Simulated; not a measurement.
Si:

```
Si
1.0
     0.00000    2.65990    4.64324
     2.42227    0.00000    4.64324
     2.42227    2.65990    0.00000
Si
4
Direct
  0.22023 0.22023 0.77977
  0.77977 0.77977 0.22023
  0.27261 0.72739 0.27261
  0.72739 0.27261 0.72739
```

This isn't the form of Si at room conditions, which is diamond.

- Program: an electronic-structure code
- Task: relaxation of cell and atoms
- Functional: PBE0
- Potentials or basis: built-in PAW
- Cutoff: 420 eV (not typed: the program's choice for these potentials)
- k mesh: 6 × 6 × 6
- Occupations: fermi-dirac, width 0.05 eV
- Spin: no spin polarisation

At the start: volume 14.96 Å³/atom.

Problem. How do energy, volume and symmetry change on relaxing?

Solution. It ends after 6 steps and the volume is 15.12 Å³/atom (+1.1 %); space group Fmmm (No. 69, to 0.05 Å).

Step by step:
```
step  energy change (eV)  largest force (eV/Å)  volume (Å³)
   1              0.0000                0.0685        59.83
   2             -0.0071                0.0759        60.40
   3             -0.0088                0.0573        60.39
   4             -0.0091                0.0098        60.48
   5             -0.0091                0.0006        60.47
   6             -0.0093                0.0007        60.47
```

Final structure:
```cif
data_structure
_symmetry_space_group_name_H-M 'P 1'
_symmetry_Int_Tables_number 1
_cell_length_a 5.4023
_cell_length_b 5.2966
_cell_length_c 3.5904
_cell_angle_alpha 71.989
_cell_angle_beta 68.810
_cell_angle_gamma 39.201
_cell_volume 60.47
loop_
_atom_site_label
_atom_site_type_symbol
_atom_site_fract_x
_atom_site_fract_y
_atom_site_fract_z
_atom_site_occupancy
Si1 Si 0.21914 0.21914 0.78086 1
Si2 Si 0.78086 0.78086 0.21914 1
Si3 Si 0.27334 0.72666 0.27334 1
Si4 Si 0.72666 0.27334 0.72666 1
```

Caveat: the plane-wave basis is chosen anew once the cell has moved, so the energies of steps on either side of that aren't comparable; the PAW data sets come from PBE, with cores solved anew for the run's functional, which leaves a small shift of forces and pressure.

The PBE0 cell relaxation behind this (4 atoms in its input) took 76 s of wall time on one NVIDIA H100 GPU, with 2 threads of AMD EPYC 7R13 (Zen 3). The host was shared with other jobs. The program was a development build.
